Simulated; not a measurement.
CrB2:

```xyz
3
Lattice="2.9700 0.0000 0.0000 -1.4850 2.5721 0.0000 0.0000 0.0000 3.0700" Properties=species:S:1:pos:R:3 pbc="T T T"
Cr    0.0000    0.0000    0.0000
B     1.4850    0.8574    1.5350
B     0.0000    1.7147    1.5350
```

Program: an electronic-structure code. Alike in all runs: task density of states; potentials or basis all-electron LAPW, scalar-relativistic; spin collinear, ferromagnetic start; cell as given; k mesh 10 × 10 × 9; cutoff (eV) 295; smearing fermi-dirac 0.05 eV; basis error allowed 0.002 eV/atom.

Task: Order these runs on this cell by their pressure, lowest first.
A. level PBEsol+U; U Cr d U = 8 eV
B. level PBEsol+U; U Cr d U = 6 eV
C. level PBEsol+U; U Cr d U = 2 eV
D. level PBEsol+U; U Cr d U = 4 eV
E. level PBEsol

Result: E (-11.4 GPa), C (0.9 GPa), D (11.6 GPa), B (25.1 GPa), A (36.1 GPa).

Caveats: a cell with one magnetic atom can't hold antiferromagnetic order, which such compounds often take; the magnetic state may not be the lowest (some runs); U is the effective U less J, on atomic orbitals that reach past the spheres (some runs); the U is typed as a test and isn't derived for this compound (some runs); the pressure on the cell as given is tens of GPa (some runs).

Timing: 5 timed runs behind this (inputs of 3 atoms) took 6.6 s to 1.9 min of wall time each (median 70 s), on 4 threads of AMD EPYC 7R43 (Zen 3). Launch command: `dft run input.yaml --threads 4 --pin off --max-ram 12288MiB --backend cpu --events-out ev --progress --plain --runs-dir out`. The hosts were shared, so the times are rough. The program was a development build.
